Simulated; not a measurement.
## BiBrO under changes of volume

One of the cells (20.644 Å³/atom); the others are scaled copies at fixed shape and fractional positions:

```
CELL_PARAMETERS angstrom
3.91600 0.00000 0.00000
0.00000 3.91600 0.00000
0.00000 0.00000 8.07700
ATOMIC_POSITIONS crystal
Bi 0.50000 0.00000 0.84600
Bi 0.00000 0.50000 0.15400
Br 0.50000 0.00000 0.34700
Br 0.00000 0.50000 0.65300
O 0.50000 0.50000 0.00000
O 0.00000 0.00000 0.00000
```

* Program: an electronic-structure code
* Functional: PBEsol
* Potentials or basis: built-in PAW
* Cutoff: 420 eV (not typed: the program's choice for these potentials)
* k mesh: 7 × 7 × 4
* Occupations: fermi-dirac, width 0.05 eV
* Spin: no spin polarisation

```tsv
volume (Å³/atom)	energy over the lowest point (meV/atom)	pressure (GPa)	gap on the mesh (eV)	largest force (eV/Å)
19.405	?	?	?	?
19.818	9.98	4.0	2.09	0.664
20.231	2.40	1.9	2.09	0.401
20.644	0.00	0.0	2.08	0.158
21.056	2.24	-1.7	2.07	0.204
21.469	8.60	-3.2	2.06	0.275
21.882	18.70	-4.6	2.05	0.468
```

Q: What does the run at 19.405 Å³/atom give?

A: Energy over the lowest point 23.30 meV/atom; pressure 6.4 GPa; gap on the mesh 2.08 eV; largest force 0.948 eV/Å.

Worked out: A Birch-Murnaghan fit of order 3 (a polynomial in V^(-2/3)) to the other rows has its minimum at 20.64 Å³/atom with B0 = V·E''(V) = 90 GPa and B' = 4.6 at fixed shape and positions, which overstates the stiffness. It gives 23.35 meV/atom at 19.405 Å³/atom, against the run's 23.30, and -dE/dV = 6.4 GPa, against 6.4. A straight line through the other rows of the gap, of slope -0.432 eV per unit of ln V, extrapolates to 2.10 eV, against the run's 2.08.

Energies are extrapolated to zero smearing.

Caveats: odd divisions of the mesh miss points on the zone boundary, where band edges often lie, so the gap on the mesh can be too wide; spin-orbit coupling is left out, which as a rule narrows the gap of such compounds by several tenths of an eV; the PAW data sets come from PBE, with cores solved anew for the run's functional, which leaves a small shift of forces and pressure.

A mesh can miss the band edges.

Cost: 7 timed runs behind this (PBEsol single point; inputs of 6 atoms) took 4.9 to 7.5 s of wall time each (median 5.9 s), on one thread of Intel Xeon at 2.3 GHz. Launch command: `dft run input.yaml --threads 1 --pin off --max-ram 3584MiB --backend cpu --events-out ev --progress --plain --runs-dir out`. The hosts were shared with other jobs. The program was a development build.
